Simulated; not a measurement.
The system is HgSe.

```
CELL_PARAMETERS angstrom
0.00000 2.90461 2.90461
2.90461 0.00000 2.90461
2.90461 2.90461 0.00000
ATOMIC_POSITIONS crystal
Hg 0.00000 0.00000 0.00000
Se 0.50000 0.50000 0.50000
```

Measurements of this composition are mostly on another form, of space group No. 216.

```yaml
Program: an electronic-structure code
Task: single point
Functional: PBE
Potentials_or_basis: all-electron LAPW, scalar-relativistic
Cutoff: 216 eV (chosen from the basis error)
Basis_error_allowed: 0.001 eV/atom
k_mesh: 8 × 8 × 8
Occupations: fermi-dirac, width 0.05 eV
Spin: no spin polarisation
```

On this cell: pressure -0.4 GPa; largest force zero by symmetry; band gap on the k mesh none (metal or under the smearing width).

The same run follows on a disturbed copy (atoms moved at random, drawn with an rms of 0.05 Å):

```
Hg Se
1.0
     0.00000    2.90461    2.90461
     2.90461    0.00000    2.90461
     2.90461    2.90461    0.00000
Hg Se
1 1
Direct
  0.98724 0.00593 0.01160
  0.49772 0.49541 0.51240
```

What changes?

The energy (extrapolated to zero smearing) moves by +0.6 meV/atom; pressure -0.4 GPa; largest force 0.061 eV/Å; band gap on the k mesh none (metal or under the smearing width).

Forces on the atoms (eV/Å):
```
Hg  -0.039  0.046  0.000
Se   0.039 -0.046  0.000
```

Of two timed runs behind this (PBE single point; inputs of 2 atoms), the shorter needed 5.2 s of wall time and the longer 66 s, on one thread of Intel Xeon 6975P-C (Granite Rapids). Launch command: `dft run input.yaml --threads 1 --pin off --max-ram 3072MiB --backend cpu --events-out ev --progress --plain --runs-dir out`. The hosts were shared, and the program was a development build.
